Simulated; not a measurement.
**Electric field gradients in TlBF₄**

The cell is a Materials Project structure (computed, not necessarily an observed phase), atoms as given.

```
CELL_PARAMETERS angstrom
9.07305 0.00000 0.00000
0.00000 5.53944 0.00000
0.00000 0.00000 7.25346
ATOMIC_POSITIONS crystal
Tl 0.68532 0.25000 0.33704
Tl 0.31468 0.75000 0.66296
Tl 0.81468 0.75000 0.83704
Tl 0.18532 0.25000 0.16296
B 0.06186 0.25000 0.69242
B 0.56186 0.25000 0.80758
B 0.43814 0.75000 0.19242
B 0.93814 0.75000 0.30758
F 0.42335 0.54293 0.30559
F 0.92335 0.95707 0.19441
F 0.07665 0.45707 0.80559
F 0.57665 0.04293 0.69441
F 0.17518 0.25000 0.56034
F 0.82482 0.75000 0.43966
F 0.32482 0.75000 0.06034
F 0.67518 0.25000 0.93966
F 0.92304 0.25000 0.60917
F 0.07696 0.75000 0.39083
F 0.57696 0.75000 0.10917
F 0.42304 0.25000 0.89083
F 0.07665 0.04293 0.80559
F 0.92335 0.54293 0.19441
F 0.42335 0.95707 0.30559
F 0.57665 0.45707 0.69441
```

Atoms are numbered from 1 in the order listed; like atoms form one site, named after its first atom.

All values are calculated (DFT, PBE, plane waves and PAW, scalar-relativistic, 420 eV cutoff, Γ-centred 3×5×4 k-points, Fermi–Dirac smearing 0.02 eV), not measured.

V_zz is the principal component of the electric field gradient with the largest magnitude, η = (V_xx − V_yy)/V_zz and C_Q = eQV_zz/h. ν_Q = 3|C_Q|/[2I(2I − 1)].

11B: I = 3/2, Q = 40.59 mb. Quadrupole moments are those of Pyykkö's year-2017 table.

Question: What field gradients does the calculation give at each kind of site?

Answer: 

| site | atoms (order as listed) | first shell | C_Q (MHz) | η | ν_Q (MHz) |
| --- | --- | --- | --- | --- | --- |
| B | 5, 6, 7, 8 | 4 F at 1.40–1.42 Å | -0.153 | 0.71 | 0.076 |

Tl, F have no stable isotope with a ground-state quadrupole moment in the table, so these sites are left out.

Timing: the run behind this (24 atoms in its input) took 91 s on one thread of Arm Neoverse V1. The command was `dft run input.yaml --threads 1 --pin off --max-ram 3072MiB --backend cpu --events-out ev --progress --plain --runs-dir out`. The host was shared, and the program was a development build.
